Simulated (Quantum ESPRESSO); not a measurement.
NbC (Niobocarbide) under changes of volume

One of the cells (11.158 Å³/atom); the others are scaled copies at fixed shape and fractional positions:

```
CELL_PARAMETERS angstrom
0.00000 2.23455 2.23455
2.23455 0.00000 2.23455
2.23455 2.23455 0.00000
ATOMIC_POSITIONS crystal
Nb 0.00000 0.00000 0.00000
C 0.50000 0.50000 0.50000
```

```yaml
Program: Quantum ESPRESSO 7.5
Functional: LDA
Potentials_or_basis: PseudoDojo 0.4.1 SR LDA standard
Cutoff: 1116 eV
Density_cutoff: 4463 eV
k_mesh: 10 × 10 × 10
Occupations: fermi-dirac, width 0.05 eV
Spin: no spin polarisation
```

| volume (Å³/atom) | energy over the lowest point (meV/atom) | pressure (GPa) |
| --- | --- | --- |
| 10.488 | 13.53 | 12.4 |
| 10.711 | 1.64 | 4.6 |
| 10.934 | 0.00 | -2.3 |
| 11.158 | 7.58 | -8.6 |
| 11.381 | ? | ? |
| 11.604 | 46.74 | -19.3 |
| 11.827 | 76.72 | -23.8 |

Task: What does the run at 11.381 Å³/atom give?

Result: Energy over the lowest point 23.44 meV/atom; pressure -14.2 GPa.

Worked out: A Birch-Murnaghan fit of order 3 (a polynomial in V^(-2/3)) to the other rows has its minimum at 10.86 Å³/atom with B0 = V·E''(V) = 333 GPa and B' = 4.2. It gives 23.44 meV/atom at 11.381 Å³/atom, against the run's 23.44, and -dE/dV = -14.2 GPa, against -14.2.

Energies are extrapolated to zero smearing.

Cost: 7 timed runs behind this (LDA single point; inputs of 2 atoms) took 19 to 34 s of wall time each (median 22 s), on one thread of Arm Neoverse V2. Launch command: `OMP_NUM_THREADS=1 pw.x -in pw.in > pw.out`. The hosts were shared with other jobs, which can slow a run.
